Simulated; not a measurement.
A first try at an equation of state with a fit of GeSe, space group Fm-3m, using the Python package of the program (0.2.0).

`eos_gese.py`:
```python
# -*- coding: utf-8 -*-
"""Equation of state of GeSe."""

import warnings

import dft as az
import numpy as np

VECTORS = np.array([
    [0.0, 2.8085, 2.8085],
    [2.8085, 0.0, 2.8085],
    [2.8085, 2.8085, 0.0],
])
SITES = [
    ("Ge", [0.0, 0.0, 0.0]),
    ("Se", [0.5, 0.5, 0.5]),
]


def build(cell):
    crystal = az.Crystal(lattice=az.Lattice.of(cell))
    for symbol, position in SITES:
        crystal = crystal.atom(symbol, position)
    return crystal

warnings.simplefilter("ignore", az.DeckWarning)

# scale the volume, keep shape and fractions
volumes, energies = [], []
for scale in np.linspace(0.94, 1.06, 7):
    cell = VECTORS * scale ** (1 / 3)
    job = (
        build(cell).calculation()
        .occupations(az.OccupationsMethod.FIXED)
        .functional("PBE")
        .basis(21 * az.Ha)
        .scf(max_iterations=3)
        .kpoints(5, 5, 5)
    )
    r = job.run(threads=1).report
    volumes.append(abs(np.linalg.det(cell)) / len(SITES))
    energies.append(r["free_energy_ev"] / len(SITES))
    print(f"V = {volumes[-1]:8.4f} A^3/atom  F = {energies[-1]:.5f} eV/atom")

# third-order Birch-Murnaghan: a cubic in V^(-2/3)
x = np.array(volumes) ** (-2 / 3)
poly = np.polynomial.Polynomial.fit(x, energies, 3).convert()
roots = poly.deriv().roots()
x0 = min((r.real for r in roots if abs(r.imag) < 1e-9 and poly.deriv(2)(r.real) > 0), key=lambda r: abs(r - x.mean()))
v0 = x0 ** -1.5
b0 = 4 / 9 * poly.deriv(2)(x0) * v0 ** (-7 / 3) * 160.21766
b1 = 4 + 2 / 3 * x0 * poly.deriv(3)(x0) / poly.deriv(2)(x0)
print(f"V0 = {v0:.4f} A^3/atom, B0 = {b0:.1f} GPa, dB/dP = {b1:.2f}")
```

Output of `python eos_gese.py`:
```text
Traceback (most recent call last):
  File "eos_gese.py", line 40, in <module>
    r = job.run(threads=1).report
        ~~~~~~~^^^^^^^^^^^
  ...
dft.NonConvergedError: did not converge after 3 iterations: dr2 = 3.00e-5 (threshold 1.00e-7), under the density mixer `msr1`, which `scf.mixing.algorithm: auto` chose by the deck's other keys (type `scf.mixing.algorithm: msr1` to keep it); at k-index 6, counted from 0 in this SCF's own list of k-points, the highest band that the last eigensolve's fill by count filled, 10.401073 eV, and the lowest that it left empty, 11.426083 eV, lay 1.025e0 eV apart, the closest at any k-point: where those lie closer than the levels still move from one iteration to the next, and no symmetry of the run holds them equal, such a fill need not settle, and opposed starting moments at zero total moment, or else a narrow smearing, may settle it (`scf.occupations.method`, Limitations, in the input reference); raise `scf.max_iter`, which need not help a stalled SCF, or adjust the mixing (`scf.mixing`) or, under a smearing, its width (`scf.occupations.width`, in either direction: another width is another result); this SCF holds its density and magnetisation to the symmetry operations that it keeps, and cannot end on a state that breaks one of them: if the state sought breaks one, re-run with [...]
```
(Library frames cut from the traceback.)

Why does it end like this?

The fault: the SCF is allowed too few iterations. Mended:

```diff
--- before
+++ after
@@ -36,3 +36,2 @@
         .basis(21 * az.Ha)
-        .scf(max_iterations=3)
         .kpoints(5, 5, 5)
```

With that change:

Output of `python eos_gese.py`:
```text
V =  20.8234 A^3/atom  F = -4882.21964 eV/atom
V =  21.2664 A^3/atom  F = -4882.23339 eV/atom
V =  21.7095 A^3/atom  F = -4882.24291 eV/atom
V =  22.1525 A^3/atom  F = -4882.24861 eV/atom
V =  22.5956 A^3/atom  F = -4882.25082 eV/atom
V =  23.0386 A^3/atom  F = -4882.24988 eV/atom
V =  23.4817 A^3/atom  F = -4882.24607 eV/atom
V0 = 22.6787 A^3/atom, B0 = 57.3 GPa, dB/dP = 3.93
```

What to keep in mind:
- Absolute energies stand on the zero of these potentials, so only differences at equal settings mean something.
- For a gap this small the mesh is coarse, and bands can meet between its points.
- This cell is a computed structure, which may not be the phase found in nature.

(A comment or docstring line of the script was reworded after the run, the code is as it ran; lines on the test bed's own set-up are left out of the output.)

Run times: 10 timed runs behind this (inputs of 2 atoms; 2 unconverged or failed) lasted 0.83 to 10 s of wall time each (median 1.1 s), on one thread (processor not recorded). The program was a development build.
